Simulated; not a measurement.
## ThSO: relaxation of cell and atoms with PBE+D4

The system is ThSO.

```xyz
6
Lattice="3.9630 0.0000 0.0000 0.0000 3.9630 0.0000 0.0000 0.0000 6.7460" Properties=species:S:1:pos:R:3 pbc="T T T"
Th    1.9815    0.0000    5.3968
Th    0.0000    1.9815    1.3492
S     1.9815    0.0000    2.3813
S     0.0000    1.9815    4.3647
O     1.9815    1.9815    0.0000
O     0.0000    0.0000    0.0000
```

```
Program             : unnamed code
Task                : relaxation of cell and atoms
Functional          : PBE
Dispersion          : D4
Potentials or basis : NC with PseudoDojo standard (PBE files)
Cutoff              : 1240 eV (not typed: the program's choice for these potentials)
k mesh              : 7 × 7 × 4
Occupations         : fixed
Spin                : no spin polarisation
```

```json
{"Relaxed volume": "17.47 Å³/atom", "Relaxed cell": "a = 3.949 Å, b = 3.949 Å, c = 6.720 Å, α = 90.00°, β = 90.00°, γ = 90.00°", "Space group after relaxing (to 0.05 Å)": "P4/nmm (No. 129)", "Energy gained by relaxing": "6.7 meV/atom", "Ionic steps": "5", "Pressure after relaxing": "0.0 GPa", "Largest force after relaxing": "0.008 eV/Å", "Band gap on the k mesh": "1.05 eV"}
```

Forces in eV/Å, atoms in the order of the input:
```
Th   0.000  0.000 -0.004
Th   0.000  0.000  0.004
S    0.000  0.000 -0.008
S    0.000  0.000  0.008
O    0.000  0.000  0.000
O    0.000  0.000  0.000
```

Step by step:
```
step  energy change (eV)  largest force (eV/Å)  volume (Å³)
   1              0.0000                0.5356       105.95
   2             -0.0385                0.0858       105.07
   3             -0.0394                0.0840       104.70
   4             -0.0401                0.0083       104.79
   5             -0.0399                0.0083       104.79
```

Final structure:
```
Th S O
1.0
     3.94883    0.00000    0.00000
     0.00000    3.94883    0.00000
     0.00000    0.00000    6.72027
Th S O
2 2 2
Direct
  0.50000 0.00000 0.79884
  0.00000 0.50000 0.20116
  0.50000 0.00000 0.36261
  0.00000 0.50000 0.63739
  0.50000 0.50000 0.00000
  0.00000 0.00000 0.00000
```

Run time: 2.3 min on 2 threads of Intel(R) Xeon(R) Platinum 8375C CPU @ 2.90GHz (Ice Lake) (shared host), peak memory 0.91 GiB.

Caveat: odd divisions of the mesh miss points on the zone boundary, where band edges often lie, so the gap on the mesh can be too wide; the plane-wave basis is chosen anew once the cell has moved, so the energies of steps on either side of that aren't comparable; spin-orbit coupling is left out, which moves the levels of the heavy elements. Expect the measured gap to be larger: semilocal functionals such as PBE lack the derivative discontinuity.
